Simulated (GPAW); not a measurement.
The system is TiSi.

```xyz
2
Lattice="3.7989 0.0000 0.0000 0.0000 1.8067 2.1395 0.0000 -1.8067 2.1395" Properties=species:S:1:pos:R:3 pbc="T T T"
Ti    0.0000    0.0000    0.1919
Si    1.8995    0.0000    2.3819
```

The cell comes from a database or a generator and needn't be the stable form of this composition.

Base run:

```yaml
Program: GPAW 26.7.0
Functional: PBEsol
Potentials_or_basis: PAW data sets generated in the run's folder for this functional
Cutoff: 600 eV
Basis: pw
k_mesh: 7 × 10 × 10
Occupations: fermi-dirac, width 0.05 eV
Spin: no spin polarisation
Hubbard_terms: Ti d U = 5 eV
```

Its results: band gap on the k mesh none (metal or under the smearing width); pressure 3.0 GPa; largest force 0.058 eV/Å.

Task: The run is repeated on the same cell with these changes: hubbard terms from Ti d U = 5 eV to Ti d U = 8 eV. What comes out?

Result: Band gap on the k mesh none (metal or under the smearing width); pressure 12.2 GPa; largest force 0.093 eV/Å.

Caveats: U without spin polarisation on a metal has little footing; the U is typed as a test and isn't derived for this compound.

Cost: of two timed runs behind this (PBEsol+U single point; inputs of 2 atoms), the shorter took 47 s of wall time and the longer 58 s, on one thread of Arm Neoverse V1. The hosts were shared, so the times are rough.
